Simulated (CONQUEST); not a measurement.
Input of a CONQUEST 1.3 run:

Conquest_input

```
IO.Title TaS2
IO.Coordinates coords.dat
IO.FractionalAtomicCoords T
IO.Iprint 2
IO.Iprint_init 1
General.NumberOfSpecies 2
General.PseudopotentialType hamann
AtomMove.TypeOfRun static
AtomMove.FullStress T
Grid.GridCutoff 120
DM.SolutionMethod diagon
Diag.MPMesh T
Diag.GammaCentred T
Diag.MPMeshX 8
Diag.MPMeshY 5
Diag.MPMeshZ 5
Diag.kT 0.00183747
minE.SCTolerance 1e-6
Basis.MultisiteSF T
Multisite.LFD T
Multisite.Smear T
SC.MaxIters 100
IO.AtomChargeOutput T
%block ChemicalSpeciesLabel
1 180.950 Ta
2 32.070 S
%endblock
%block Ta
Atom.NumberOfSupports 10
Atom.MultisiteRange 8
Atom.LFDRange 8
%endblock
%block S
Atom.NumberOfSupports 4
Atom.MultisiteRange 8
Atom.LFDRange 8
%endblock
```

Contents of coords.dat:

```
    6.3305825175     0.0000000000     0.0000000000
    0.0000000000    10.9648905611     0.0000000000
    0.0000000000     0.0000000000    11.0737950903
6
  0.4982490000   0.5020610000   0.9978810000 1 T T T
  0.9982490000   0.0020610000   0.9978810000 1 T T T
  0.4991770000   0.8330120000   0.2514640000 2 T T T
  0.9991770000   0.3330120000   0.2514640000 2 T T T
  0.0021670000   0.6623290000   0.7541850000 2 T T T
  0.5021670000   0.1623290000   0.7541850000 2 T T T
```

Potentials or basis: PseudoDojo NC PBE, DZP, multi-site functions of range 8 bohr, grid cutoff 120 Ha.

Command:

```sh
$ Conquest
```

Q: What does it give for the pressure?

A: 11.7 GPa.

Q: Predict the band gap on the k mesh.

A: None (metal or under the smearing width).

Stress tensor (GPa, compression positive):
```
10.60 -0.26  0.52
-0.26  9.62 -0.96
 0.52 -0.96 14.79
```

Caveat: multi-site functions contract the basis, which raises the energy a little and makes forces and stress less exact; the box holds several primitive cells, so bands are folded and the points are those of the box's own zone; the basis of atomic orbitals isn't converged, which shifts pressures, moduli and gaps. The run has no spin-orbit coupling, so splittings on Ta are missing.

The PBE single point behind this needed 97 s (wall time) on one thread of Intel Xeon Platinum 8488C (Sapphire Rapids). The host was shared with other jobs.
